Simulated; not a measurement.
WTe2: strain energy, fitted

WTe2, P6_3/mmc, a = 3.500 Å, c = 13.743 Å. This isn't the usual stable structure of the compound. The program: PBE+D3(BJ), PAW, 420 eV, Γ-centred 12×12×2 mesh on 6 atoms, Gaussian smearing 0.02 eV; no spin polarisation. Series: equal strain along all axes, cell held, atoms relaxed; x is the strain in per cent. y is the free energy over the unstrained cell, V0 = 24.298 Å³/atom.

| x (%) | y (meV/atom) |
| --- | --- |
| -4.5 | ? |
| -3.0 | 36.89 |
| -1.5 | 8.51 |
| 0.0 | 0.00 |
| 1.5 | 7.48 |
| 3.0 | 28.00 |
| 4.5 | 59.40 |

Task: Fit y = c2 x² + c3 x³ to the other rows, turn c2 into a modulus, and predict the missing energy.

Result: Least squares on the rows shown. y = 3.6209 x² − 0.15455 x³. In eV per unit strain² c2 is 36.21; the stiffness is B for this strain (E = 9/2 B V0 ε², shape held): 2 × 36.21 × 160.2 / (9 × 24.298) = 53 GPa. At x = -4.5 the fit asked for gives 87.41 meV/atom. The run gave 90.17 meV/atom, so the fit is 2.76 meV/atom too low, 3.1 % of the span of the series, against an rms of 0.23 meV/atom on the fitted rows. The row lies outside the fitted range. With a term in x⁴ added, a fit to the same known rows predicts 89.40 meV/atom, so most of the miss is curvature that the known rows already hold.

Spin–orbit coupling is left out, which can shift energies with elements as heavy as these.

Run times: 14 of the runs behind this (inputs of 6 atoms) took 8.8 s to 1.9 min of wall time each (median 56 s), on one thread of Intel Xeon Platinum 8259CL (Skylake/Cascade Lake) or Intel Xeon Platinum 8375C (Ice Lake). For example: PBE+D3(BJ) single point, 8.8 s; PBE+D3(BJ) relaxation (6 runs), 68 s to 1.9 min each. This isn't a like-for-like benchmark. The hosts were shared, so the times are rough. The program was a development build.
